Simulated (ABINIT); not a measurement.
A run of ABINIT 10.8.3 (patched build) is set up as follows.

File run.abi:

```
# Pseudopotentials
pp_dirpath "./"
pseudos "Bi.GGA_PBE-JTH.xml, O.GGA_PBE-JTH.xml"

# Structure
acell 3*1.0
rprim
     3.7792605227     2.1819570802     5.9003460906
    -3.7792605227     2.1819570802     5.9003460906
     0.0000000000    -4.3639141604     5.9003460906
ntypat 2
znucl 83 8
natom 2
typat 1 2
xred
     0.0072720000     0.0072720000     0.0072720000
     0.2677280000     0.2677280000     0.2677280000

# Plane-wave basis
ecut 28.0
pawecutdg 50.0
pawxcdev 0

# k points
kptopt 1
ngkpt 8 8 8
nshiftk 1
shiftk 0.0 0.0 0.0

# Exchange and correlation
ixc -116133

# Bands and occupations
nband 15
occopt 3
tsmear 0.00183747

# SCF cycle
nstep 100
tolvrs 1.0e-9

# Output
iomode 3
prtwf 0
prtden 0
prteig 0
prtebands 0
enunit 2
```

Potentials or basis: JTH PAW PBE v2.0.

Run with:

```bash
$ abinit run.abi > log 2>&1
```

Question: What does it give for the largest force?

Answer: 0.035 eV/Å.

Question: Predict the band gap on the k mesh.

Answer: None (metal or under the smearing width).

Question: Predict the pressure.

Answer: -3.4 GPa.

Stress tensor (GPa, compression positive):
```
-3.45  0.00  0.00
 0.00 -3.45  0.00
 0.00  0.00 -3.31
```

Caveat: the PAW data sets were made with another functional, which shifts forces and pressure a little; spin-orbit coupling is left out, which moves the levels of the heavy elements; an odd number of electrons without spin polarisation forces a metal; a magnetic or distorted state may lie lower.

Time and hardware: a run of the PBEsol single point behind this (2 atoms in its input) took 1.9 min on one thread of Arm Neoverse V1. The host was shared with other jobs, which can slow a run.
